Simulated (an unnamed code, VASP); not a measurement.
# MgSe: VASP beside the unnamed code

File INCAR:

```
PREC = Accurate ; ENCUT = 520
EDIFF = 1E-7 ; ISMEAR = -1
SIGMA = 0.05 ; LREAL = False
LASPH = True ; NELM = 80
ALGO = Normal ; ISIF = 2
LWAVE = False ; LCHARG = True
GGA = PE ; LELF = True
LVHAR = True ; NBANDS = 11
```

The input KPOINTS:

```
regular mesh
0
Gamma
  8 8 8
```

Contents of POSCAR:

```
MgSe
1.0
    0.0000000000      2.9689276942      2.9689276942
    2.9689276942      0.0000000000      2.9689276942
    2.9689276942      2.9689276942      0.0000000000
Se Mg
1 1
Direct
    0.7443620000      0.7513440000      0.7508200000
   -0.0042110000      0.0054250000      0.0075020000
```

input.yaml

```yaml
crystal:
  lattice:
    - [0.0, 2.9689276942, 2.9689276942]
    - [2.9689276942, 0.0, 2.9689276942]
    - [2.9689276942, 2.9689276942, 0.0]
  atoms:
    - { symbol: Se, position: [0.744362, 0.751344, 0.75082] }
    - { symbol: Mg, position: [-0.004211, 0.005425, 0.007502] }
hamiltonian:
  xc: pbe
  pseudopotentials: { kind: paw }
kpoints:
  mp_grid: { grid: [8, 8, 8] }
scf:
  occupations: { method: fermi_dirac, width: 0.05 }
output:
  forces: true
  stress: true
  eigenvalues: true
```

Change from the starting cell: atoms moved at random, drawn with an rms of 0.05 Å.

Alike in both runs: task single point; functional PBE; k mesh 8 × 8 × 8; occupations fermi-dirac, width 0.05 eV; no spin polarisation.

|  | VASP | unnamed code |
| --- | --- | --- |
| version | VASP 6.6.1 | unnamed code |
| potentials or method | VASP PAW PBE potentials, release 64 (Se, Mg) | unnamed-code PAW |
| plane-wave cutoff (eV) | 520 | 420 |
| valence electrons in the cell | 8 | 26 |

|  | VASP | unnamed code | unnamed code less VASP |
| --- | --- | --- | --- |
| gap on the k mesh at the Fermi level (eV) | 2.60 | 2.60 | +0.007 |
| least direct gap on the mesh (eV) | 2.60 | 2.60 | +0.007 |
| pressure (GPa) | 1.4 | 1.4 | +0.04 |
| largest component of the traceless stress (GPa) | 0.57 | 0.57 | -0.001 |
| rms of the force components (eV/Å) | 0.119 | 0.119 | -0.0005 |

Atom by atom the forces differ by 0.000 eV/Å (rms over components). The two sets of potentials don't hold the same shells in valence.

Run times:

- unnamed code: 7.2 s of wall time on 2 threads of an Arm Neoverse V2, started by `dft run input.yaml --threads 2 --pin off --max-ram 5120MiB --backend cpu --events-out ev --progress --plain --runs-dir out`.

Each run was timed once on a shared host, so it is rough. A run may also have computed things that aren't shown. The unnamed code was a development build.
